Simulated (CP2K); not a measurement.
# CuPd (Cmmm) in CP2K: relaxation of cell and atoms with LDA

Aim: the relaxation of cell and atoms of CuPd with LDA.

Everything below comes from runs of CP2K 2026.2. Logs are shortened: lines on timing, memory, paths and dates and some standing lists are left out, and cuts for length are marked.

## (1) Starting point

Symmetry: Cmmm, No. 65, orthorhombic system. Conventional cell: a = 3.035 Å, b = 4.394 Å, c = 4.188 Å, α = 90.00°, β = 90.00°, γ = 90.00°. Around Pd (site symmetry mmm) lie 4 Cu at 2.59 Å and 4 Pd at 2.67 Å. Cu (site symmetry mmm) has 4 Pd at 2.59 Å and 4 Cu at 2.67 Å as nearest neighbours.

The cell comes from a database or a generator and needn't be the stable form of this composition.

## (2) Relaxation of cell and atoms, LDA, target pressure 5 GPa, at which the enthalpy is minimised

Input file cupd_vcrelax.inp:

```
&GLOBAL
  PROJECT cupd_vcrelax
  RUN_TYPE CELL_OPT
  PRINT_LEVEL LOW
&END GLOBAL
&FORCE_EVAL
  METHOD QS
  STRESS_TENSOR ANALYTICAL
  &DFT
    BASIS_SET_FILE_NAME BASIS_MOLOPT_UZH
    POTENTIAL_FILE_NAME GTH_POTENTIALS
    &MGRID
      CUTOFF 500
      REL_CUTOFF 60
      NGRIDS 5
    &END MGRID
    &QS
      METHOD GPW
      EPS_DEFAULT 1.0E-9
      EXTRAPOLATION USE_PREV_P
    &END QS
    &KPOINTS
      SCHEME MONKHORST-PACK 8 8 5
      GAMMA_CENTERED T
    &END KPOINTS
    &SCF
      SCF_GUESS ATOMIC
      EPS_SCF 1.0E-6
      MAX_SCF 100
      ADDED_MOS 16
      CHOLESKY OFF
      EPS_EIGVAL 1.0E-7
      &DIAGONALIZATION ON
        ALGORITHM STANDARD
      &END DIAGONALIZATION
      &MIXING ON
        METHOD BROYDEN_MIXING
        ALPHA 0.4
        BETA 1.5
        NBUFFER 8
      &END MIXING
      &SMEAR ON
        METHOD FERMI_DIRAC
        ELECTRONIC_TEMPERATURE [K] 580.226
      &END SMEAR
    &END SCF
    &XC
      &XC_FUNCTIONAL
        &LDA_X
        &END LDA_X
        &LDA_C_PW
        &END LDA_C_PW
      &END XC_FUNCTIONAL
    &END XC
    &PRINT
      &KPOINTS ON
      &END KPOINTS
      &MULLIKEN ON
        &EACH
          CELL_OPT 0
        &END EACH
        ADD_LAST NUMERIC
      &END MULLIKEN
      &MO ON
        ENERGIES T
        OCCUPATION_NUMBERS T
        &EACH
          QS_SCF 0
          CELL_OPT 0
        &END EACH
        ADD_LAST NUMERIC
      &END MO
    &END PRINT
  &END DFT
  &SUBSYS
    &CELL
      ABC 2.6700109374 2.6700109374 4.1879990000
      ALPHA_BETA_GAMMA 90.0000000000 90.0000000000 110.7385686979
      PERIODIC XYZ
    &END CELL
    &COORD
      SCALED
      Pd  0.5000000000 0.5000000000 0.5000000000
      Cu  0.0000000000 0.0000000000 0.0000000000
    &END COORD
    &KIND Pd
      BASIS_SET TZVP-MOLOPT-PBE-GTH-q18
      POTENTIAL GTH-PADE-q18
    &END KIND
    &KIND Cu
      BASIS_SET TZVP-MOLOPT-PBE-GTH-q11
      POTENTIAL GTH-PADE-q11
    &END KIND
    &PRINT
      &ATOMIC_COORDINATES ON
      &END ATOMIC_COORDINATES
      &CELL ON
      &END CELL
    &END PRINT
  &END SUBSYS
  &PRINT
    &FORCES ON
    &END FORCES
    &STRESS_TENSOR ON
    &END STRESS_TENSOR
  &END PRINT
&END FORCE_EVAL
&MOTION
  &CELL_OPT
    OPTIMIZER BFGS
    MAX_ITER 40
    MAX_FORCE [eV*angstrom^-1] 0.05
    RMS_FORCE [eV*angstrom^-1] 0.05
    MAX_DR 1.0E-2
    RMS_DR 1.0E-2
    EXTERNAL_PRESSURE [bar] 50000.0
    PRESSURE_TOLERANCE [bar] 200
    KEEP_SPACE_GROUP T
  &END CELL_OPT
  &PRINT
    &TRAJECTORY ON
    &END TRAJECTORY
    &CELL ON
    &END CELL
    &FORCES ON
    &END FORCES
    &STRESS ON
    &END STRESS
    &RESTART OFF
    &END RESTART
    &RESTART_HISTORY OFF
    &END RESTART_HISTORY
  &END PRINT
&END MOTION
```

Potentials or basis: GTH_POTENTIALS Pd GTH-PADE-q18, Cu GTH-PADE-q11; TZVP-MOLOPT-PBE-GTH basis.

Launch:

```bash
$ OMP_NUM_THREADS=1 cp2k.psmp -i cupd_vcrelax.inp -o cupd_vcrelax.out
```

cupd_vcrelax.out:

```text

 CP2K| version string:                                       CP2K version 2026.2
 CP2K| Input file name                                          cupd_vcrelax.inp

 GLOBAL| Force Environment number                                              1
 GLOBAL| Basis set file name                                    BASIS_MOLOPT_UZH
 GLOBAL| Potential file name                                      GTH_POTENTIALS
 GLOBAL| MM Potential file name                                     MM_POTENTIAL
 GLOBAL| Coordinate file name                                      __STD_INPUT__
 GLOBAL| Method name                                                        CP2K
 GLOBAL| Project name                                               cupd_vcrelax
 GLOBAL| Run type                                                       CELL_OPT
 GLOBAL| FFT library                                                       FFTW3
 GLOBAL| Diagonalization library                                       ScaLAPACK
 GLOBAL| Cholesky decomposition library                                ScaLAPACK
 GLOBAL| DGEMM library                                                      BLAS
 GLOBAL| Direct generalized diagonalization requested                          F
 GLOBAL| Matrix multiplication library                                 ScaLAPACK
 GLOBAL| Global print level                                                  LOW
 GLOBAL| Total number of message passing processes                             1
 GLOBAL| Number of threads for this process                                    1
 GLOBAL| CPU model name                                                  UNKNOWN

 CELL| Volume [angstrom^3]:                                            27.921573
 CELL| Vector a [angstrom]:       2.670     0.000     0.000   |a| =     2.670011
 CELL| Vector b [angstrom]:      -0.945     2.497     0.000   |b| =     2.670011
 CELL| Vector c [angstrom]:       0.000     0.000     4.188   |c| =     4.187999
 CELL| Angle (b,c), alpha [degree]:                                    90.000000
 CELL| Angle (a,c), beta  [degree]:                                    90.000000
 CELL| Angle (a,b), gamma [degree]:                                   110.738569
 CELL| Numerically orthorhombic:                                              NO
 CELL| Periodicity                                                           XYZ

 CELL_REF| Volume [angstrom^3]:                                        27.921573
 CELL_REF| Vector a [angstrom     2.670     0.000     0.000   |a| =     2.670011
 CELL_REF| Vector b [angstrom    -0.945     2.497     0.000   |b| =     2.670011
 CELL_REF| Vector c [angstrom     0.000     0.000     4.188   |c| =     4.187999
 CELL_REF| Angle (b,c), alpha [degree]:                                90.000000
 CELL_REF| Angle (a,c), beta  [degree]:                                90.000000
 CELL_REF| Angle (a,b), gamma [degree]:                               110.738569
 CELL_REF| Numerically orthorhombic:                                          NO
 CELL_REF| Periodicity                                                       XYZ

 GENERATE|  Preliminary Number of Bonds generated:                             0
 GENERATE|  Achieved consistency in connectivity generation.

 *******************************************************************************
 *******************************************************************************
 **            Copyright (C) by CP2K developers group (2000-2026)             **
 *******************************************************************************

 TOTAL NUMBERS AND MAXIMUM NUMBERS

  Total number of            - Atomic kinds:                                   2
                             - Atoms:                                          2
                             - Shell sets:                                     2
                             - Shells:                                        21
                             - Primitive Cartesian functions:                 13
                             - Cartesian basis functions:                     81
                             - Spherical basis functions:                     69

  Maximum angular momentum of- Orbital basis functions:                        3
                             - Local part of the GTH pseudopotential:          2
                             - Non-local part of the GTH pseudopotential:      4

 MODULE QUICKSTEP: ATOMIC COORDINATES IN ANGSTROM

   Atom Kind Element         X             Y             Z       Z(eff)     Mass
      1    1 Pd   46      0.862274      1.248505      2.093999  18.0000 106.4200
      2    2 Cu   29      0.000000      0.000000      0.000000  11.0000  63.5460

 SCF PARAMETERS         Density guess:                                    ATOMIC
[... 856 lines left out ...]
 OPT| Effective energy change [hartree]                             0.0000402872
 OPT| Predicted energy change [hartree]                            -0.0000096537
 OPT| Scaling factor                                                0.0000000000
 OPT| Step size                                                     0.0056074103
 OPT| Trust radius                                                  0.4724315332
 OPT| Decrease in energy                                                      NO
 OPT|
 OPT| Maximum step size                                             0.0056074103
 OPT| Convergence limit for maximum step size                       0.0100000000
 OPT| Maximum step size is converged                                         YES
 OPT|
 OPT| RMS step size                                                 0.0022981277
 OPT| Convergence limit for RMS step size                           0.0100000000
 OPT| RMS step size is converged                                             YES
 OPT|
 OPT| Maximum gradient                                              0.0023586333
 OPT| Convergence limit for maximum gradient                        0.0009723453
 OPT| Maximum gradient is converged                                           NO
 OPT|
 OPT| RMS gradient                                                  0.0009756236
 OPT| Convergence limit for RMS gradient                            0.0009723453
 OPT| RMS gradient is converged                                               NO
 OPT|
 OPT| Pressure deviation [bar]                                    -55.5378997905
 OPT| Pressure tolerance [bar]                                    200.0000000000
 OPT| Pressure is converged                                                  YES
 OPT| **************************************************************************

 --------------------------
 OPTIMIZATION STEP:      6
 --------------------------
[... 17 lines left out ...]
 Number of orbital functions:                                                 69
 Number of independent orbital functions:                                     69

 [... 11 further force evaluations ...]

 SCF WAVEFUNCTION OPTIMIZATION

  Step     Update method      Time    Convergence         Total energy    Change
  ------------------------------------------------------------------------------
     1 Broy./Diag. 0.40E+00    5.5    10.48344466      -177.4819273462 -1.77E+02
     2 Broy./Diag. 0.40E+00    7.4     8.34418267      -186.1339172631 -8.65E+00
     3 Broy./Diag. 0.40E+00    7.4     1.97991579      -177.7493284822  8.38E+00
     4 Broy./Diag. 0.40E+00    7.4     0.28765730      -174.1776927477  3.57E+00
     5 Broy./Diag. 0.40E+00    7.4     0.22551647      -175.0857564721 -9.08E-01
     6 Broy./Diag. 0.40E+00    7.4     0.05262453      -174.7343214869  3.51E-01
     7 Broy./Diag. 0.40E+00    7.4     0.03459912      -175.0059555592 -2.72E-01
     8 Broy./Diag. 0.40E+00    7.4     0.01182505      -175.0233648580 -1.74E-02
     9 Broy./Diag. 0.40E+00    7.4     0.00140194      -175.0559989973 -3.26E-02
    10 Broy./Diag. 0.40E+00    7.4     0.00088413      -175.0542411243  1.76E-03
    11 Broy./Diag. 0.40E+00    7.3     0.00019924      -175.0547202525 -4.79E-04
    12 Broy./Diag. 0.40E+00    7.4     0.00005292      -175.0545516304  1.69E-04
[... 465 lines left out ...]
 OPT| **************************************************************************
 OPT| Step number                                                             20
 OPT| Optimization method                                                   BFGS
 OPT| Total energy [hartree]                                     -175.0547279964
 OPT| Internal pressure [bar]                                   49938.0873928750
 OPT| Effective energy change [hartree]                             0.0000061215
 OPT| Predicted energy change [hartree]                            -0.0000003776
 OPT| Scaling factor                                                0.0000000000
 OPT| Step size                                                     0.0056525852
 OPT| Trust radius                                                  0.4724315332
 OPT| Decrease in energy                                                      NO
 OPT|
 OPT| Maximum step size                                             0.0056525852
 OPT| Convergence limit for maximum step size                       0.0100000000
 OPT| Maximum step size is converged                                         YES
 OPT|
 OPT| RMS step size                                                 0.0019586725
 OPT| Convergence limit for RMS step size                           0.0100000000
 OPT| RMS step size is converged                                             YES
 OPT|
 OPT| Maximum gradient                                              0.0000221298
 OPT| Convergence limit for maximum gradient                        0.0009723453
 OPT| Maximum gradient is converged                                          YES
 OPT|
 OPT| RMS gradient                                                  0.0000081683
 OPT| Convergence limit for RMS gradient                            0.0009723453
 OPT| RMS gradient is converged                                              YES
 OPT|
 OPT| Pressure deviation [bar]                                    -61.9126071250
 OPT| Pressure tolerance [bar]                                    200.0000000000
 OPT| Pressure is converged                                                  YES
 OPT| **************************************************************************

 *******************************************************************************
 ***                    GEOMETRY OPTIMIZATION COMPLETED                      ***
 *******************************************************************************

 write_final_structure: Optimization converged, writing XYZ file gladly:
  cupd_vcrelax-FINAL-1_20.xyz

 write_final_structure: Optimization converged, writing CIF file gladly:
  cupd_vcrelax-FINAL-1_20.cif

 write_final_structure: Done!

                    Reevaluating energy at the minimum

 CELL| Volume [angstrom^3]:                                            25.001955
 CELL| Vector a [angstrom]:       2.574     0.000     0.000   |a| =     2.573820
 CELL| Vector b [angstrom]:      -1.122     2.322     0.000   |b| =     2.579107
 CELL| Vector c [angstrom]:       0.000    -0.000     4.183   |c| =     4.182602
 CELL| Angle (b,c), alpha [degree]:                                    90.000000
 CELL| Angle (a,c), beta  [degree]:                                    90.000000
 CELL| Angle (a,b), gamma [degree]:                                   115.777178
 CELL| Numerically orthorhombic:                                              NO
 CELL| Periodicity                                                           XYZ
[... 547 lines left out ...]
 MO|     30               1.922779              52.321478               0.000000
 MO|     31               1.992071              54.207001               0.000000
 MO| Sum:                                                              28.000000
 MO| E(Fermi):            0.426320 a.u.         11.600755 eV

 [... the levels of further k-points ...]

 !-----------------------------------------------------------------------------!
                     Mulliken Population Analysis

 #  Atom  Element  Kind  Atomic population                           Net charge
       1     Pd       1         17.994598                              0.005402
       2     Cu       2         11.005402                             -0.005402
 # Total charge                             29.000000                 -0.000000

 !-----------------------------------------------------------------------------!

 ENERGY| Total FORCE_EVAL ( QS ) energy [hartree]           -175.054727996428596
```

Run time: 42 min. Hardware: 1 thread of Arm Neoverse V2, shared host; peak memory 0.53 GiB.

What came out:

```yaml
Free_energy: -4763.4814 eV
Relaxed_volume: 12.50 Å³/atom
Relaxed_cell: a = 2.574 Å, b = 2.579 Å, c = 4.183 Å, α = 90.00°, β = 90.00°, γ = 115.78°
Space_group_after_relaxing_to_0.05_Å: Cmmm (No. 65)
Energy_change_on_relaxing_the_enthalpy_is_what_falls: -64.6 meV/atom
Ionic_steps: 22
Pressure_after_relaxing: 5.0 GPa
Band_gap_on_the_k_mesh: none (metal or under the smearing width)
Mulliken_charges: Pd +0.01; Cu -0.01 e
```

Stress tensor (GPa, compression positive):
```
5.28 0.13 0.00
0.13 4.70 0.00
0.00 0.00 4.99
```

The path:
```
step  energy change (eV)  largest force (eV/Å)  volume (Å³)
   1              0.0000                0.0000        27.92
   2             -0.0332                0.0000        27.56
   3             -0.0760                0.0000        24.27
   4             -0.1221                0.0000        25.18
   5             -0.1184                0.0000        25.02
   6             -0.1173                0.0000        24.97
   7             -0.1154                0.0000        24.86
   8             -0.1153                0.0000        24.81
   9             -0.1177                0.0000        24.86
  10             -0.1202                0.0000        24.92
  11             -0.1210                0.0000        24.95
  12             -0.1215                0.0000        24.96
  13             -0.1227                0.0000        25.00
  14             -0.1246                0.0000        25.05
  15             -0.1286                0.0000        25.15
  16             -0.1368                0.0000        25.38
  17             -0.1325                0.0000        25.19
  18             -0.1327                0.0000        25.16
  19             -0.1290                0.0000        25.01
  20             -0.1293                0.0000        25.01
  21             -0.1291                0.0000        25.00
  22             -0.1291                0.0000        25.00
```

Final structure:
```
Pd Cu
1.0
     2.57382    0.00000    0.00000
    -1.12158    2.32247    0.00000
     0.00000    0.00000    4.18260
Pd Cu
1 1
Direct
  0.50000 0.50000 0.50000
  0.00000 0.00000 0.00000
```

Caveat: Mulliken charges move with the basis; the basis of atomic orbitals isn't converged, which shifts pressures, moduli and gaps.
